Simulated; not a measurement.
TlBr under changes of volume

One of the cells (31.522 Å³/atom); the others are scaled copies at fixed shape and fractional positions:

```
CELL_PARAMETERS angstrom
3.98000 0.00000 0.00000
0.00000 3.98000 0.00000
0.00000 0.00000 3.98000
ATOMIC_POSITIONS crystal
Tl 0.00000 0.00000 0.00000
Br 0.50000 0.50000 0.50000
```

```yaml
Program: an electronic-structure code
Functional: LDA
Potentials_or_basis: built-in PAW
Cutoff: "420 eV (not typed: the program's choice for these potentials)"
k_mesh: 7 × 7 × 7
Occupations: fermi-dirac, width 0.05 eV
Spin: no spin polarisation
```

| volume (Å³/atom) | energy over the lowest point (meV/atom) | pressure (GPa) | gap on the mesh (eV) |
| --- | --- | --- | --- |
| 29.631 | 0.00 | -1.4 | 2.06 |
| 30.262 | 6.47 | -1.9 | 2.08 |
| 30.892 | 14.86 | -2.4 | 2.11 |
| 31.522 | ? | ? | ? |
| 32.153 | 36.41 | -3.1 | 2.16 |
| 32.783 | 49.15 | -3.4 | 2.18 |
| 33.414 | 62.97 | -3.6 | 2.20 |

Problem. What does the run at 31.522 Å³/atom give?

Solution. Energy over the lowest point 24.91 meV/atom; pressure -2.7 GPa; gap on the mesh 2.13 eV.

Worked out: A Birch-Murnaghan fit of order 3 (a polynomial in V^(-2/3)) to the other rows has no minimum within the range. It gives 24.91 meV/atom at 31.522 Å³/atom, against the run's 24.91, and -dE/dV = -2.7 GPa, against -2.7. A straight line through the other rows of the gap, of slope 1.2 eV per unit of ln V (its deformation potential), gives 2.13 eV, against the run's 2.13.

Energies are extrapolated to zero smearing.

Caveats: odd divisions of the mesh miss points on the zone boundary, where band edges often lie, so the gap on the mesh can be too wide; spin-orbit coupling is left out, which as a rule narrows the gap of such compounds by several tenths of an eV; the PAW data sets come from PBE, with cores solved anew for the run's functional, which leaves a small shift of forces and pressure.

A mesh can miss the band edges.

Timing: 7 timed runs behind this (LDA single point; inputs of 2 atoms) took 0.84 to 1.3 s of wall time each (median 0.94 s), on one thread of Intel Xeon at 2.3 GHz. Launch command: `dft run input.yaml --threads 1 --pin off --max-ram 3584MiB --backend cpu --events-out ev --progress --plain --runs-dir out`. The hosts were shared, so the times are rough. The program was a development build.
